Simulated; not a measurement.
# How SiOs stores the work of compression

Computed with DFT PBE, scalar-relativistic, plane waves, PAW. (420 eV cutoff, 14×14×14 k-mesh, Gaussian smearing of 0.10 eV, no spin polarisation)

Reference structure (relaxed):

```
CELL_PARAMETERS angstrom
2.95858 0.00000 0.00000
0.00000 2.95858 0.00000
0.00000 0.00000 2.95858
ATOMIC_POSITIONS crystal
Si 0.50000 0.50000 0.50000
Os 0.00000 0.00000 0.00000
```

Cell and atoms were relaxed at each target pressure within the start's symmetry (Pm-3m), at zero temperature; other phases can be more stable under pressure. H = E + PV with P the target; E is the free energy at the smearing used, whose derivative the pressure is, per atom and counted from zero pressure.

Spin–orbit coupling is left out, which can shift energies with elements as heavy as these.

```tsv
P (GPa)	V (Å³/atom)	E − E0 (meV)	H − H0 (meV)
0	12.948	0.0	0.0
2	12.861	0.5	161.1
5	12.730	3.4	400.7
10	12.537	12.4	794.9
20	12.185	44.9	1566.0
40	11.619	149.6	3050.2
```

Thermodynamics gives dH/dP = V along a relaxed path. Integrate V over P by the trapezoid rule and compare with the computed enthalpies.

With 1 eV/Å³ = 160.22 GPa, each step adds the mean volume times ΔP / 160.22:
```csv
P (GPa),∫V dP (meV),H − H0 (meV),difference (meV)
2,161.1,161.1,0.0
5,400.7,400.7,0.0
10,794.9,794.9,0.1
20,1566.4,1566.0,0.4
40,3052.2,3050.2,1.9
```

V(P) curves upward, so the trapezoid rule runs high; integrating a smooth curve through the same points puts that excess at about 2.2 meV at 40 GPa, against the 1.9 meV found.

At 40 GPa, how much of the enthalpy change is stored energy and how much is the PV term?

E rises by 150 meV/atom and PV is 40 × 11.619 / 160.22 = 2901 meV/atom, so PV makes 95 % of ΔH. So between rival structures at high pressure a small difference in volume can outweigh the difference in energy: 1 % of this volume is worth 29.0 meV/atom at this pressure.

What bulk modulus do the lowest pressures give?

From the pressures that the runs reached, -2.03 GPa (13.043 Å³) and 1.96 GPa (12.861 Å³), B = −ΔP/Δln V = 3.99 / 0.0140 = 285 GPa, a mean over that range.

Timing: 7 of the runs behind this (inputs of 2 atoms) took 3 to 7.1 s of wall time each (median 5.5 s), on one thread (processor not recorded). For example: PBE cell relaxation, 7.1 s. Launch command: `dft run input.yaml --threads 1 --pin off --max-ram 1331MiB --backend cpu --events-out ev --progress --plain --runs-dir out`. The program was a development build.
